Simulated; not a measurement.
**GeAs: a Ge atom hops into a vacancy**

Aim: the barrier for Ge6 to jump 3.73 Å into the empty Ge site beside it, in a 2×2×3 supercell of GeAs with one Ge atom removed. The band relaxes its own ends first.

Method: DFT PBE, plane waves, PAW, scalar-relativistic, no spin polarisation.

### 1 The system as given

The cell holds 23 atoms (As12Ge11): a = 7.916 Å, b = 7.916 Å, c = 11.874 Å, α = 123.51°, β = 123.51°, γ = 84.03°.

The empty site lies at (-0.01, 3.74, -5.85) Å, and Ge6 starts at (3.72, 3.75, -5.90) Å. All atoms were shaken by about 0.02 Å to break the symmetry.

Its coordinates follow in the input file.

### 2 Relaxing the ends and the band

crystal.atoms is the first end and neb.final_atoms the second, which differs in Ge6 alone.

Contents of input.yaml:

```yaml
crystal:
  lattice:
    - [-3.74633048, 3.74633048, 5.8811842]
    - [3.74633048, -3.74633048, 5.8811842]
    - [5.61949572, 5.61949572, -8.8217763]
  atoms:
    - { symbol: As, position: [0.20822428, 0.21050585, 0.00458036] }
    - { symbol: Ge, position: [0.00206216, 0.00347397, 6.419e-05] }
    - { symbol: As, position: [0.20574642, 0.20697923, 0.33237373] }
    - { symbol: Ge, position: [0.00454871, 0.00152348, 0.33700101] }
    - { symbol: As, position: [0.20565335, 0.20624971, 0.667765] }
    - { symbol: Ge, position: [-0.00028273, -0.00499494, 0.6647321] }
    - { symbol: As, position: [0.20343227, 0.70635857, -0.00059237] }
    - { symbol: Ge, position: [0.00015314, 0.49900044, -0.00436193] }
    - { symbol: As, position: [0.20768657, 0.7056795, 0.33248489] }
    - { symbol: As, position: [0.20571812, 0.70901824, 0.66791844] }
    - { symbol: Ge, position: [-0.00273287, 0.49785168, 0.66366273] }
    - { symbol: As, position: [0.70439822, 0.20515206, -0.0042609] }
    - { symbol: Ge, position: [0.50327605, 0.00296444, 0.00236436] }
    - { symbol: As, position: [0.70774706, 0.2081081, 0.33421654] }
    - { symbol: Ge, position: [0.5025419, 0.00426034, 0.33839252] }
    - { symbol: As, position: [0.70810016, 0.2096438, 0.66796789] }
    - { symbol: Ge, position: [0.5029151, 0.00283891, 0.6686045] }
    - { symbol: As, position: [0.7002154, 0.70384812, -0.00437581] }
    - { symbol: Ge, position: [0.50305897, 0.50201761, 0.00164232] }
    - { symbol: As, position: [0.71004266, 0.70663389, 0.33238948] }
    - { symbol: Ge, position: [0.49959581, 0.49919304, 0.33238224] }
    - { symbol: As, position: [0.70765455, 0.71063152, 0.67244203] }
    - { symbol: Ge, position: [0.49623961, 0.50107758, 0.66616848] }
kpoints:
  mp_grid: { grid: [2, 2, 2] }
magnetization:
  spin_polarized: false
scf:
  occupations: { method: fermi_dirac, width: 0.05 }
hamiltonian:
  pseudopotentials: { kind: paw }
  xc: pbe
basis:
  ecutwfc: 420
neb:
  images: 5
  relax_end_points: true
  climbing: true
  f_tol: 0.05
  max_iterations: 40
  order_check: false
  final_atoms:
    - { symbol: As, position: [0.20822428, 0.21050585, 0.00458036] }
    - { symbol: Ge, position: [0.00206216, 0.00347397, 6.419e-05] }
    - { symbol: As, position: [0.20574642, 0.20697923, 0.33237373] }
    - { symbol: Ge, position: [0.00454871, 0.00152348, 0.33700101] }
    - { symbol: As, position: [0.20565335, 0.20624971, 0.667765] }
    - { symbol: Ge, position: [0.00124387, -0.49840094, 0.3317518] }
    - { symbol: As, position: [0.20343227, 0.70635857, -0.00059237] }
    - { symbol: Ge, position: [0.00015314, 0.49900044, -0.00436193] }
    - { symbol: As, position: [0.20768657, 0.7056795, 0.33248489] }
    - { symbol: As, position: [0.20571812, 0.70901824, 0.66791844] }
    - { symbol: Ge, position: [-0.00273287, 0.49785168, 0.66366273] }
    - { symbol: As, position: [0.70439822, 0.20515206, -0.0042609] }
    - { symbol: Ge, position: [0.50327605, 0.00296444, 0.00236436] }
    - { symbol: As, position: [0.70774706, 0.2081081, 0.33421654] }
    - { symbol: Ge, position: [0.5025419, 0.00426034, 0.33839252] }
    - { symbol: As, position: [0.70810016, 0.2096438, 0.66796789] }
    - { symbol: Ge, position: [0.5029151, 0.00283891, 0.6686045] }
    - { symbol: As, position: [0.7002154, 0.70384812, -0.00437581] }
    - { symbol: Ge, position: [0.50305897, 0.50201761, 0.00164232] }
    - { symbol: As, position: [0.71004266, 0.70663389, 0.33238948] }
    - { symbol: Ge, position: [0.49959581, 0.49919304, 0.33238224] }
    - { symbol: As, position: [0.70765455, 0.71063152, 0.67244203] }
    - { symbol: Ge, position: [0.49623961, 0.50107758, 0.66616848] }
```

On the command line:

```sh
$ dft run input.yaml --threads 4 --pin off --max-ram 8192MiB --backend cpu --events-out ev --progress --plain --runs-dir out
```

What it wrote (excerpt; [...] marks lines left out):

```text
Warning: neb: disabling space-group detection — the band's intermediate images generally break the endpoint symmetry, so no spatial operation reduces the k-mesh or symmetrises the density, except that a semilocal band can use its path's symmetry ahead of convergence; time reversal is [...]
Warning: RAYON_NUM_THREADS=4 ignored (pool sized by the plan → 4); use --threads N
[...]
Pseudopotentials: kind: paw
Pseudopotential: As, paw, valence charge 15, recommended cutoff 420 eV (normal), As.paw
Pseudopotential: Ge, paw, valence charge 14, recommended cutoff 420 eV (normal), Ge.paw
Functional definition: PBE
[...]
parallel-image band execution: 4 concurrent image workers
NEB image 0
Crystal: 23 atoms, lattice volume = 495.254 Å³
Basis set: ecut = 420 eV, 9699 PW (Γ), exchange–correlation on 108×108×160 points (8 copies of the dense FFT grid, shifted against one another)
Bands: 201, of which v1, the nominal top of the filled ones, is band 167 counted from 1 (166 counted from 0)
Symmetry: 1 space group operations
k-points: 8
[...]
SCF iter   1: F=—  HF=-105515.030518 eV  |F-HF|=—  |Δ(HF+E_count)|=         —  Δρ=3.24e-3  dr2=1.74e-1  ethr=1.77e-3  ⟨swp⟩=5.0  Hψ=5318  notcnv=0  defer=140
[...]
NSCF: frozen V_eff on 8 k-points
NEB image 6
[...]
NSCF: frozen V_eff on 8 k-points
NEB end point (image 0): max|allowed force component| = 1.120e0 eV/Å (the criterion of neb.relax_end_points is 1.000e-2)
NEB end point (image 6): max|allowed force component| = 1.175e0 eV/Å (the criterion of neb.relax_end_points is 1.000e-2)
NEB image 0, for its relaxation
[...]
NEB image 0, for its relaxation
[...]
NEB image 0, for its relaxation
[...]
NEB image 0, for its relaxation
[...]
NEB image 0, for its relaxation
[...]
NEB image 0, for its relaxation
SCF iter   1: F=—  HF=-105515.873219 eV  |F-HF|=—  |Δ(HF+E_count)|=         —  Δρ=8.86e-4  dr2=2.26e-3  ethr=6.09e-6  ⟨swp⟩=5.4  Hψ=4114  notcnv=0  defer=173
[...]
```

### 3 The log goes on

The log, continued (excerpt; [...] marks lines left out):

```text
SCF iter   2: F=—  HF=-105515.873135 eV  |F-HF|=—  |Δ(HF+E_count)|=   8.33e-5  Δρ=2.69e-4  dr2=6.00e-4  ethr=6.77e-7  ⟨swp⟩=2.0  Hψ=2715  notcnv=0  defer=175
[...]
NEB image 0, for its relaxation
[...]
NEB image 0, for its relaxation
[...]
NEB image 0, for its relaxation
[...]
NEB image 0
[...]
NSCF: frozen V_eff on 8 k-points
NEB end point (image 0): relaxed in 53 SCF iterations, 0.874062 eV lower, largest move of an atom 0.443 Å; not tested for a saddle point
NEB image 6, for its relaxation
[...]
NEB image 6, for its relaxation
[...]
NEB image 6, for its relaxation
[...]
NEB image 6, for its relaxation
[...]
NEB image 6, for its relaxation
[...]
NEB image 6, for its relaxation
[...]
NEB image 6, for its relaxation
[...]
NEB image 6, for its relaxation
[...]
NEB image 6
[...]
SCF iter   2: F=-105515.875396 eV  HF=-105515.875396 eV  |F-HF|=4.30e-8  |Δ(HF+E_count)|=   9.95e-6  Δρ=1.83e-6  dr2=3.63e-8  ethr=2.26e-11  ⟨swp⟩=4.0  Hψ=5168  notcnv=0
[...]
NSCF: frozen V_eff on 8 k-points
NEB end point (image 6): relaxed in 47 SCF iterations, 0.848311 eV lower, largest move of an atom 0.416 Å; not tested for a saddle point
NEB image 1
```

### 4 More of the same log

The log, continued (excerpt; [...] marks lines left out):

```text
SCF iter   1: F=—  HF=-105515.155371 eV  |F-HF|=—  |Δ(HF+E_count)|=         —  Δρ=3.01e-3  dr2=1.33e-1  ethr=1.77e-3  ⟨swp⟩=5.0  Hψ=5321  notcnv=0  defer=147
[...]
NEB image 2
[...]
NEB image 3
[...]
NEB image 4
[...]
NEB image 5
[...]
SCF iter   7: F=-105515.124478 eV  HF=-105515.124478 eV  |F-HF|=6.16e-9  |Δ(HF+E_count)|=   2.57e-7  Δρ=3.27e-6  dr2=7.23e-8  ethr=2.99e-11  ⟨swp⟩=4.0  Hψ=5590  notcnv=0
[...]
NEB iter   1: max|band force component| = 7.190e0 eV/Å  barrier→ = 3.7631 eV  barrier← = 3.7634 eV  Δτ_max = 0.2000 Å  (55 SCF iters)
[...]
NEB iter   5: max|band force component| = 7.964e-1 eV/Å  barrier→ = 0.6563 eV  barrier← = 0.6566 eV  CI = image 2  Δτ_max = 0.1003 Å  (35 SCF iters)
[...]
NEB iter   9: max|band force component| = 1.433e-1 eV/Å  barrier→ = 0.5587 eV  barrier← = 0.5590 eV  CI = image 2  Δτ_max = 0.1930 Å  (35 SCF iters)
[...]
    - { symbol: Ge, position: [0.4737085329462699, -0.023919200575116595, -0.02280397103311524] }
    - { symbol: As, position: [0.7181232597092271, 0.2224072701652382, 0.3303071052058779] }
    - { symbol: Ge, position: [0.4889442767800547, -0.006437677693045726, 0.3081042564919724] }
    - { symbol: As, position: [0.7458836689084593, 0.21838569256832913, 0.6759110108598101] }
    - { symbol: Ge, position: [0.5313393098715837, 0.0005882967857054888, 0.670513391575532] }
    - { symbol: As, position: [0.7135121078834972, 0.7214338352488655, 0.012562172132285604] }
    - { symbol: Ge, position: [0.4925294070575375, 0.49167035443544604, 4.776333762394013e-5] }
    - { symbol: As, position: [0.655852132228674, 0.7103293679548308, 0.3172958668937563] }
    - { symbol: Ge, position: [0.4841469985602434, 0.47966921357883585, 0.33153915466413364] }
    - { symbol: As, position: [0.7052686853140157, 0.7073702201702978, 0.661794716666704] }
    - { symbol: Ge, position: [0.5163502940714764, 0.4769161286954205, 0.6717904050598691] }
```

Wall time 35 min (4 threads of Arm Neoverse V1, shared host); peak memory 4.5 GiB.

### 5 The band, image by image

The 5 inner images lie between the fixed ends 0 and 6. Energy is taken from image 0, and the path length is the program's own coordinate along the band.

| image | path (Å) | energy (eV) | As3–Ge6 (Å) | Ge6–As16 (Å) | As1–Ge6 (Å) | As5–Ge6 (Å) | Ge6 x y z (Å) | band force (eV/Å) |
| --- | --- | --- | --- | --- | --- | --- | --- | --- |
| 0 | 0.000 | 0.0000 | 5.74 | 2.69 | 2.77 | 2.53 | 3.71 3.72 -5.92 | - |
| 1 | 0.724 | 0.1836 | 5.81 | 2.78 | 3.09 | 2.52 | 3.41 3.68 -5.76 | 0.016 |
| 2* | 1.448 | 0.5103 | 5.36 | 3.27 | 3.59 | 2.55 | 2.85 3.71 -5.49 | 0.003 |
| 3 | 2.530 | 0.4628 | 4.40 | 3.92 | 4.24 | 2.51 | 2.07 3.74 -5.36 | 0.036 |
| 4 | 3.611 | 0.3924 | 3.86 | 4.76 | 4.44 | 2.53 | 1.55 3.83 -5.39 | 0.007 |
| 5 | 4.693 | 0.2718 | 2.90 | 5.67 | 5.06 | 3.43 | 0.61 3.87 -5.76 | 0.005 |
| 6 | 5.775 | -0.0003 | 2.68 | 5.74 | 4.57 | 4.28 | 0.03 3.76 -5.93 | - |

The star marks the climbing image.

image, energy (eV) and a bar:
```
        0      0.000 
        1      0.184 ###########
        2      0.510 ##############################
        3      0.463 ###########################
        4      0.392 #######################
        5      0.272 ################
        6      0.000
```

How the highest energy settled:

| iteration | highest image above image 0 (eV) | largest band force (eV/Å) |
| --- | --- | --- |
| 1 | 3.7631 | 7.190 |
| 3 | 0.8864 | 1.179 |
| 5 | 0.6563 | 0.796 |
| 7 | 0.5890 | 0.144 |
| 9 | 0.5587 | 0.143 |
| 11 | 0.5326 | 0.112 |
| 13 | 0.5121 | 0.083 |
| 15 | 0.5108 | 0.189 |
| 17 | 0.5103 | 0.082 |
| 18 | 0.5103 | 0.036 |

Positions of all images (Å):

```xyz
23
Lattice="-3.746 3.746 5.881 3.746 -3.746 5.881 5.619 5.619 -8.822" Properties=species:S:1:pos:R:3 pbc="T T T" image=0 dE=0.0000
As    0.019    0.043    2.490
Ge    0.027    0.013   -0.051
As    1.722    2.017   -0.491
Ge    1.762    1.966   -3.002
As    3.728    3.698   -3.393
Ge    3.709    3.720   -5.924
As    1.878   -1.874    5.424
Ge    1.979   -1.770    2.891
As    3.783    0.033    1.999
As    5.629    1.878   -0.405
Ge    5.632    1.883   -2.921
As   -1.961    1.780    5.472
Ge   -1.953    1.790    2.952
As    0.011    3.747    2.602
Ge    0.071    3.812    0.101
As    1.919    5.661   -0.446
Ge    1.859    5.603   -2.965
As    0.050    0.015    8.371
Ge    0.018    0.023    5.830
As    2.020    1.719    5.393
Ge    1.961    1.768    2.883
As    3.705    3.722    2.487
Ge    3.725    3.703   -0.044
23
Lattice="-3.746 3.746 5.881 3.746 -3.746 5.881 5.619 5.619 -8.822" Properties=species:S:1:pos:R:3 pbc="T T T" image=1 dE=0.1836
As    0.086    0.037    2.461
Ge    0.039    0.004   -0.073
As    1.735    2.030   -0.447
Ge    1.745    2.004   -2.937
As    3.746    3.630   -3.262
Ge    3.409    3.683   -5.763
As    1.847   -1.921    5.393
Ge    1.887   -1.858    2.853
As    4.082    0.218    1.959
As    5.524    1.904   -0.451
Ge    5.556    1.839   -2.964
As   -1.989    1.718    5.390
Ge   -1.970    1.732    2.876
As   -0.001    3.711    2.614
Ge   -0.102    3.623    0.120
As    1.850    5.774   -0.327
Ge    1.780    5.739   -2.829
As    0.093    0.055    8.340
Ge    0.013    0.010    5.796
As    2.005    1.641    5.296
Ge    1.941    1.796    2.785
As    3.730    3.746    2.482
Ge    3.667    3.832   -0.054
23
Lattice="-3.746 3.746 5.881 3.746 -3.746 5.881 5.619 5.619 -8.822" Properties=species:S:1:pos:R:3 pbc="T T T" image=2 dE=0.5103
As    0.118    0.028    2.444
Ge    0.059    0.002   -0.079
As    1.722    2.023   -0.433
Ge    1.744    1.975   -2.894
As    3.790    3.590   -3.127
Ge    2.853    3.709   -5.492
As    1.832   -1.905    5.380
Ge    1.845   -1.885    2.834
As    4.289    0.175    1.890
As    5.468    1.999   -0.562
Ge    5.562    1.825   -3.045
As   -1.998    1.705    5.364
Ge   -1.992    1.736    2.846
As   -0.001    3.713    2.618
Ge   -0.124    3.587    0.120
As    1.822    5.774   -0.292
Ge    1.780    5.756   -2.787
As    0.100    0.041    8.328
Ge   -0.003    0.003    5.788
As    1.987    1.579    5.236
Ge    1.846    1.880    2.744
As    3.727    3.711    2.470
Ge    3.627    3.923   -0.085
23
Lattice="-3.746 3.746 5.881 3.746 -3.746 5.881 5.619 5.619 -8.822" Properties=species:S:1:pos:R:3 pbc="T T T" image=3 dE=0.4628
As    0.111    0.000    2.443
Ge    0.075    0.006   -0.078
As    1.921    1.847   -0.362
Ge    1.736    1.962   -2.797
As    3.625    3.598   -3.394
Ge    2.069    3.742   -5.361
As    1.857   -1.876    5.368
Ge    1.830   -1.922    2.826
As    3.981    0.130    2.257
As    5.467    2.137   -0.655
Ge    5.633    1.828   -3.134
As   -1.994    1.741    5.369
Ge   -1.944    1.759    2.836
As    0.020    3.737    2.578
Ge    0.080    3.589    0.065
As    1.756    5.794   -0.330
Ge    1.878    5.651   -2.783
As    0.125    0.050    8.301
Ge    0.047    0.059    5.749
As    2.018    1.561    5.223
Ge    1.792    1.903    2.753
As    3.736    3.713    2.464
Ge    3.613    3.930   -0.065
23
Lattice="-3.746 3.746 5.881 3.746 -3.746 5.881 5.619 5.619 -8.822" Properties=species:S:1:pos:R:3 pbc="T T T" image=4 dE=0.3924
As   -0.103   -0.057    2.444
Ge   -0.084   -0.034   -0.079
As    1.925    1.784   -0.320
Ge    1.959    1.834   -2.791
As    3.467    3.660   -3.743
Ge    1.547    3.828   -5.387
As    1.802   -1.826    5.353
Ge    1.840   -1.854    2.821
As    3.777    0.161    2.515
As    5.506    2.274   -0.696
Ge    5.665    1.832   -3.198
As   -1.997    1.789    5.445
Ge   -1.888    1.846    2.922
As   -0.006    3.794    2.470
Ge    0.101    3.629   -0.077
As    2.023    5.562   -0.364
Ge    2.017    5.528   -2.821
As    0.147    0.183    8.343
Ge    0.104    0.188    5.795
As    2.001    1.693    5.191
Ge    1.725    1.730    2.697
As    3.693    3.722    2.622
Ge    3.590    3.671    0.138
23
Lattice="-3.746 3.746 5.881 3.746 -3.746 5.881 5.619 5.619 -8.822" Properties=species:S:1:pos:R:3 pbc="T T T" image=5 dE=0.2718
As   -0.109   -0.057    2.489
Ge   -0.122   -0.055   -0.030
As    1.988    1.741   -0.329
Ge    2.007    1.845   -2.827
As    3.479    3.571   -3.901
Ge    0.613    3.873   -5.760
As    1.808   -1.854    5.365
Ge    1.851   -1.854    2.839
As    3.819    0.167    2.578
As    5.523    2.260   -0.622
Ge    5.587    1.939   -3.128
As   -1.976    1.805    5.469
Ge   -1.854    1.869    2.949
As    0.017    3.759    2.471
Ge    0.088    3.661   -0.078
As    2.101    5.510   -0.416
Ge    2.120    5.455   -2.898
As    0.173    0.201    8.365
Ge    0.122    0.184    5.826
As    1.975    1.798    5.316
Ge    1.723    1.706    2.808
As    3.659    3.769    2.641
Ge    3.598    3.643    0.162
23
Lattice="-3.746 3.746 5.881 3.746 -3.746 5.881 5.619 5.619 -8.822" Properties=species:S:1:pos:R:3 pbc="T T T" image=6 dE=-0.0003
As    0.014    0.004    2.537
Ge    0.012    0.011    0.021
As    1.880    1.868   -0.457
Ge    1.977    1.979   -2.989
As    3.782    3.780   -3.882
Ge    0.030    3.758   -5.931
As    1.857   -1.931    5.434
Ge    1.838   -1.901    2.904
As    3.770    0.039    2.492
As    5.468    2.017   -0.496
Ge    5.488    1.987   -3.005
As   -1.910    1.840    5.427
Ge   -1.893    1.826    2.896
As    0.058    3.762    2.491
Ge    0.022    3.768   -0.049
As    2.021    5.464   -0.480
Ge    1.944    5.532   -2.991
As    0.050    0.040    8.379
Ge   -0.017   -0.016    5.860
As    1.787    1.773    5.473
Ge    1.795    1.790    2.953
As    3.773    3.732    2.604
Ge    3.822    3.809    0.105
```

### 6 Outcome

| quantity | value |
| --- | --- |
| relaxation of the ends | 0.874 eV lower, moves up to 0.44 Å; 0.848 eV lower, moves up to 0.42 Å |
| barrier forwards | 0.51 eV |
| barrier backwards | 0.51 eV |
| second end relative to first | 0.000 eV |
| highest image | 2 of 0 to 6, climbing |
| band iterations | 18 |

**Reading.** The barrier from the first end is 0.51 eV, 20 times kT at 300 K, which at an assumed attempt frequency of 10^13 s⁻¹ means a rate near 10^4 s⁻¹. The ends differ by 1 meV at most. The input switches the test of curvatures off, so the top was not shown to be a first-order saddle. The cell of 23 atoms is small, so the barrier is not converged with size. The k-mesh is coarse for this cell.
